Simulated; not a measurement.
CaSi₂Pd₂: what changed settings do

The reference input for the program (plane-wave DFT with PAW):

```yaml
crystal:
  lattice:
    - [-2.0992535536, 2.0992535536, 4.938489343]
    - [2.0992535536, -2.0992535536, 4.938489343]
    - [2.0992535536, 2.0992535536, -4.938489343]
  atoms:
    - { symbol: Ca, position: [0.0, 0.0, 0.0] }
    - { symbol: Si, position: [0.37880292, 0.37880292, 0.0] }
    - { symbol: Si, position: [0.62119708, 0.62119708, 0.0] }
    - { symbol: Pd, position: [0.25, 0.75, 0.5] }
    - { symbol: Pd, position: [0.75, 0.25, 0.5] }
basis:
  ecutwfc: 420
kpoints:
  mp_grid: { grid: [6, 6, 6] }
hamiltonian:
  xc: pbe
scf:
  occupations: { method: gaussian, width: 0.1 }
output:
  forces: true
  stress: true
  eigenvalues: true
```

Command:

```bash
dft run input.yaml --threads 1 --pin off --max-ram 1331MiB --backend cpu --events-out ev --progress --plain --runs-dir out
```

The run converges in 7 SCF iterations on 30 irreducible k-points: pressure 1.95 GPa, largest force 0.012 eV/Å, no gap.

These settings were drawn at random to show what each does; none of the numbers is a converged property of the crystal. Each trial's input is given as a difference from the reference's; energies are extrapolated to zero smearing where there is one, and pressure is positive in compression.

**Question.** Trial 1:

```diff
 basis:
-  ecutwfc: 420
+  ecutwfc: 290
+  ecutrho_ratio: 3
 kpoints:
-  mp_grid: { grid: [6, 6, 6] }
+  mp_grid: { grid: [2, 6, 6] }
 scf:
-  occupations: { method: gaussian, width: 0.1 }
+  occupations: { method: fixed }
+  max_iter: 63
```

What does the program give?

**Answer.** The run converges in 7 SCF iterations on 26 irreducible k-points: energy 209 meV per atom above the reference, pressure 2.35 GPa, largest force 1.063 eV/Å, no gap. It warns that bands overlap at the filling; that the cutoff lies under the recommended one, 420 eV for these potentials; that the bands looked metallic on the way; that the mesh lowers the symmetry.

**Question.** Trial 2:

```diff
 kpoints:
-  mp_grid: { grid: [6, 6, 6] }
+  mp_grid: { grid: [2, 2, 2] }
 hamiltonian:
-  xc: pbe
+  xc: pbesol
 scf:
-  occupations: { method: gaussian, width: 0.1 }
+  occupations: { method: tetrahedron, width: 0.05 }
+  eigensolver: { kind: davidson, full_accuracy: true }
+  max_iter: 81
```

What happens?

**Answer.** The run converges in 7 SCF iterations on 4 irreducible k-points: pressure -4.24 GPa, largest force 0.051 eV/Å, no gap. It warns that the printed bands weren't solved further after the SCF; that the smearing width isn't read; that forces and stress under tetrahedra may miss the energy's slope.

**Question.** Trial 3:

```diff
 hamiltonian:
-  xc: pbe
+  xc: pw92
 scf:
+  max_iter: 40
```

What does the program give?

**Answer.** The run converges in 7 SCF iterations on 30 irreducible k-points: pressure -5.70 GPa, largest force 0.386 eV/Å, no gap.

**Question.** Trial 4 (strained):

```diff
 crystal:
   lattice:
-    - [-2.0992535536, 2.0992535536, 4.938489343]
-    - [2.0992535536, -2.0992535536, 4.938489343]
-    - [2.0992535536, 2.0992535536, -4.938489343]
+    - [-2.2133950465, 1.9800518051, 4.888124914]
+    - [2.0104154019, -2.2508447923, 4.9169510165]
+    - [2.1674390193, 2.2048887651, -5.0032336246]
 kpoints:
-  mp_grid: { grid: [6, 6, 6] }
+  mp_grid: { grid: [2, 2, 2], shift: [0, 0, 0.5] }
```

How does this run end?

**Answer.** The run converges in 7 SCF iterations on 4 irreducible k-points: energy 30.1 meV per atom above the reference, pressure 6.09 GPa, largest force 0.421 eV/Å, no gap.

**Question.** Trial 5:

```diff
 kpoints:
-  mp_grid: { grid: [6, 6, 6] }
+  mp_grid: { kspacing: 1.1 }
 scf:
-  occupations: { method: gaussian, width: 0.1 }
+  occupations: { method: fermi_dirac, width: 0.12 }
 output:
-  forces: true
+  forces: false
```

What happens?

**Answer.** The run converges in 7 SCF iterations on 4 irreducible k-points: energy 110 meV per atom below the reference, pressure 0.56 GPa, no gap.

**Question.** Trial 6 (origin moved):

```diff
 crystal:
   atoms:
-    - { symbol: Ca, position: [0.0, 0.0, 0.0] }
-    - { symbol: Si, position: [0.37880292, 0.37880292, 0.0] }
-    - { symbol: Si, position: [0.62119708, 0.62119708, 0.0] }
-    - { symbol: Pd, position: [0.25, 0.75, 0.5] }
-    - { symbol: Pd, position: [0.75, 0.25, 0.5] }
+    - { symbol: Ca, position: [0.145, 0.602, 0.03] }
+    - { symbol: Si, position: [0.52380292, 0.98080292, 0.03] }
+    - { symbol: Si, position: [0.76619708, 1.22319708, 0.03] }
+    - { symbol: Pd, position: [0.395, 1.352, 0.53] }
+    - { symbol: Pd, position: [0.895, 0.852, 0.53] }
 basis:
+  precision: f64
 kpoints:
-  mp_grid: { grid: [6, 6, 6] }
+  mp_grid: { kspacing: 0.78 }
 scf:
+  eigensolver: { kind: davidson }
+  max_iter: 76
 output:
+  dos: { projected: true }
```

What happens?

**Answer.** The run converges in 6 SCF iterations on 6 irreducible k-points: energy 21.0 meV per atom above the reference, pressure 2.12 GPa, largest force 0.170 eV/Å, no gap.

Cost: 7 timed runs behind this (inputs of 5 atoms) took 2.6 to 12 s of wall time each (median 6.5 s), on one thread (processor not recorded). Among them: PBE single point (5 runs), 2.6 to 12 s each; PBEsol single point, 6.5 s. Each time covers all that its run computed. The program was a development build.
